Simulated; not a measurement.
Structure: RbAlF₄ (started from an entry of an open crystallographic database), at its r2SCAN minimum. It is tetragonal, P4/mmm (No. 123); a = 3.658 Å, c = 6.265 Å in the conventional setting, 13.97 Å³ an atom. Rb is surrounded by 8 F at 2.93 Å; Al is surrounded by 6 F at 1.76–1.83 Å; F is surrounded by 2 Al at 1.83 Å; F is surrounded by 1 Al at 1.76 Å and 4 Rb at 2.93 Å.

```cif
data_structure
_symmetry_space_group_name_H-M 'P4/mmm'
_symmetry_Int_Tables_number 123
_cell_length_a 3.6581
_cell_length_b 3.6581
_cell_length_c 6.2645
_cell_angle_alpha 90.000
_cell_angle_beta 90.000
_cell_angle_gamma 90.000
_cell_volume 83.83
loop_
_atom_site_label
_atom_site_type_symbol
_atom_site_symmetry_multiplicity
_atom_site_Wyckoff_symbol
_atom_site_fract_x
_atom_site_fract_y
_atom_site_fract_z
_atom_site_occupancy
Rb1 Rb 1 d 0.50000 0.50000 0.50000 1
Al1 Al 1 a 0.00000 0.00000 0.00000 1
F1 F 2 f 0.50000 0.00000 0.00000 1
F2 F 2 g 0.00000 0.00000 0.28140 1
```

The questions ask for values computed with a PAW code on this geometry. No magnetic order and no zero-point or thermal motion.

Given (8×8×4 mesh): PBE gives an indirect gap of 7.20 eV, from X to Γ; the least direct gap is 7.63 eV at Γ.

Q: Estimate the gap with PBE+SOC on 8×8×4.

A: The PBE+SOC gap is indirect, 7.20 eV (X to Γ), below the direct gap of 7.60 eV at Γ. The gap differs by 0.00 eV from PBE's.

Q: Estimate the gap with r2SCAN on 8×8×4.

A: r2SCAN gives an indirect gap of 8.06 eV, from X to Γ; the least direct gap is 8.49 eV at Γ. The gap differs by +0.86 eV from PBE's.

Q: How strongly does the crystal screen a field with clamped ions (PBE)?

A: The clamped-ion dielectric constant comes out as 2.08 along x and y, 2.04 along z. Born charges, averaged over directions: Rb +1.25, Al +2.92, F -1.04 e.

Q: Relaxed again with PBEsol, is the cell stable at the zone centre, and where do its optical modes lie?

A: All optical modes at Γ are real, from 73 to 655 cm⁻¹ without the longitudinal term; this says nothing of other wave vectors. With the long-range field the highest mode reaches 751 cm⁻¹.

Q: What do these levels agree on?

A: Spin-orbit coupling moves the least or the direct gap by up to 0.03 eV, so it can be left out where a tenth of an eV counts. Among these functionals the gap stays indirect.

Only the levels marked +SOC include spin-orbit coupling.

Set aside, since their points miss a band edge that the other levels read or their mesh is too coarse: HSE06, DDH-PBE0, PBE0, Hartree-Fock.

Timing: 9 timed runs behind this needed 2.3 to 64 s of wall time each (median 10 s), on 2 threads of AMD EPYC 7R13 (Zen 3), plus one NVIDIA H100 GPU for one of the runs. Of these: PBE band structure (6 atoms), 3.4 s on 2 threads; r2SCAN single point (6 atoms), 5.1 s on 2 threads; PBE relaxation (6 atoms), 9.8 s on 2 threads; PBEsol relaxation (6 atoms), 10 s on 2 threads; r2SCAN relaxation (6 atoms), 16 s on 2 threads; PBEsol phonon run, 64 s on 2 threads. Launch command of the longest: `dft run input.yaml --threads 2 --pin off --max-ram 18432MiB --backend cpu --events-out ev --progress --plain --runs-dir out`. The times give a sense of scale, and aren't a controlled comparison. The hosts were shared, so the times are rough. The program was a development build.
